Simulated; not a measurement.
## Rb₃B₁₂H₁₂I: ¹²⁷I nuclear quadrupole resonance

Cell: a Materials Project structure (computed, not necessarily an observed phase), atoms as given.

Space group R-3m:H (No. 166); a = 10.4734, c = 11.8169 Å, γ = 120.00°.

| site | Wyckoff | site symmetry | x | y | z |
| --- | --- | --- | --- | --- | --- |
| Rb | 9e | .2/m | 0.1667 | 0.8333 | 0.3333 |
| B4 | 18h | .m | 0.4833 | 0.2416 | 0.3603 |
| B8 | 18h | .m | 0.9434 | 0.0566 | 0.1140 |
| H16 | 18h | .m | 0.1763 | 0.8237 | 0.6199 |
| H20 | 18h | .m | 0.0970 | 0.9030 | 0.8053 |
| I | 3b | -3m | 0.0000 | 0.0000 | 0.5000 |

One atom of each set is listed; the run and its k-mesh use a cell of 28 atoms with edges of 7.22, 7.22, 7.22 Å.

Method: Kohn–Sham DFT, PBE, plane waves and PAW, scalar-relativistic, 420 eV cutoff, Γ-centred 5×5×5 k-points, Fermi–Dirac smearing 0.05 eV.

¹²⁷I: I = 5/2, Q = -688.2 mb (year-2017 value). Static lattice, zero field.

Question: The simulated lines lie at 6.98, 14.0 MHz. What are |C_Q|, η and |V_zz| at I?

Answer: For I = 5/2 and η = 0 the lines are 3|C_Q|/20 and twice that; η pulls their ratio below 2. Here |C_Q| = 46.5 MHz, η = 0.00 and |V_zz| = 2.80 × 10²¹ V/m². The calculation gives V_zz negative; the lines don't show the sign. The site has 6 Rb at 3.61 Å.

An axis of threefold or higher order runs through I, so V_zz lies along it and η is zero.

Without spin–orbit coupling the gradients at and beside I can be off by some per cent, at some sites by more.

Hardware: 1 thread of Intel Xeon 6975P-C (Granite Rapids) (x86_64; 16 cores open to the job, memory cap 2.5 GiB, no GPU), a shared host with a load of 0.4 a core. Wall time 26 s, CPU time 26 s, peak memory 0.87 GiB.
